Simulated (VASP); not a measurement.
# Relaxation of the atoms: tetrahedra on too few k points

The tetrahedron method (ISMEAR = -5 or -4) interpolates between k points, and needs at least four that differ by symmetry.

Each of these inputs has this fault, where another one for the same material works.

| Material | Functional | What happens |
|---|---|---|
| GaAs, Imm2 (no. 44) | r2SCAN | stops |
| CuI, P1 (no. 1) | PBE | stops |
| KZnF₃, P1 (no. 1) | RPBE | stops |
| CdSe, P1 (no. 1) | RPBE | stops |
| Se, P1 (no. 1) | rSCAN | stops |
| BaTiO₃, P1 (no. 1) | PBE | stops |
| MgI₂, P1 (no. 1) | PBE | stops |

VASP's message: «IBZKPT: tetrahedron method fails for NKPT<4. NKPT = 1».

The input for GaAs that works:

INCAR:
```
METAGGA = R2SCAN
ISMEAR = 0
SIGMA = 0.03
LWAVE = F
LCHARG = F
ISIF = 2
NSW = 120
PREC = Accurate
LASPH = T
LREAL = F
ALGO = Normal
EDIFF = 1E-6
NELM = 120
GGA_COMPAT = F
IBRION = 2
EDIFFG = -0.01
NELMIN = 4
ENCUT = 370
EFERMI = MIDGAP
LMIXTAU = T
KPAR = 4
```

KPOINTS:
```
Automatic mesh
0
Gamma
  4 4 4
  0 0 0
```

POSCAR:
```
GaAs
1.0
    0.0000000000      2.8268500000      2.8268500000
    2.8268500000      0.0000000000      2.8268500000
    2.8268500000      2.8268500000      0.0000000000
As Ga
1 1
Direct
    0.7500000000      0.7500000000      0.7500000000
    0.0088437700      0.0088437700     -0.0088437700
```

Commands:
```
cat potpaw_PBE.64/As/POTCAR potpaw_PBE.64/Ga_d/POTCAR > POTCAR
mpirun -np 4 vasp_std > vasp.out
```

k mesh: 4 × 4 × 4 becomes 1 × 1 × 1.

Changes against the working input:
```
- ISMEAR = 0
+ ISMEAR = -5
```

The faulty run was also given a lower NELM and NSW, to keep it short.
